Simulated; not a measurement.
**Quadrupolar parameters in Ge₂Pt under strain**

The cell is an entry of the Crystallography Open Database (COD), relaxed with PBE at fixed cell and then changed (z stretched by 2 %, ions relaxed).

```
CELL_PARAMETERS angstrom
5.77900 0.00000 0.00000
0.00000 6.19700 0.00000
0.00000 0.00000 2.97228
ATOMIC_POSITIONS crystal
Ge 0.16809 0.62751 0.00000
Ge 0.83191 0.37249 0.00000
Ge 0.33191 0.12751 0.50000
Ge 0.66809 0.87249 0.50000
Pt 0.00000 0.00000 0.00000
Pt 0.50000 0.50000 0.50000
```

Atoms are numbered from 1 in the order listed; like atoms form one site, named after its first atom.

Method: Kohn–Sham DFT, PBE, plane waves and PAW, scalar-relativistic, 420 eV cutoff, Γ-centred 8×8×16 k-points, Fermi–Dirac smearing 0.05 eV.

V_zz is the principal component of the electric field gradient with the largest magnitude, η = (V_xx − V_yy)/V_zz and C_Q = eQV_zz/h.

Ge-73: I = 9/2, Q = -196.0 mb. Q values from Pyykkö, Mol. Phys. 116, 1328 (2018).

```json
{"site": "Ge", "atoms (order as listed)": "1, 2, 3, 4", "first shell": "3 Ge at 2.50–2.97 Å, 3 Pt at 2.50–2.55 Å", "V_xx, V_yy, V_zz (10²¹ V/m²)": "-1.27, -8.08, 9.35", "η": "0.73", "C_Q (MHz)": "-44.3"}
{"site": "Pt", "atoms (order as listed)": "5, 6", "first shell": "6 Ge at 2.50–2.55 Å, 2 Pt at 2.97 Å", "V_xx, V_yy, V_zz (10²¹ V/m²)": "-5.72, -10.88, 16.60", "η": "0.31", "C_Q (MHz)": "–"}
```

Pt has no stable isotope with a ground-state quadrupole moment in the table, so no C_Q is given.

With no gap above 0.1 eV, as in a metal, the gradients can converge slowly in k. Spin–orbit coupling is left out, which by the program's warning shifts gradients at and beside heavy atoms such as Pt by some per cent, and by up to a factor of two.

The relaxation (3 steps) took 58 s of wall time (58 s of CPU time) and 1.4 GiB at its peak, on 1 thread of AMD EPYC 9R45 (Zen 5) (x86_64; 16 cores open to the job, memory cap 3.0 GiB, no GPU), a shared host with a load of 0.3 a core.
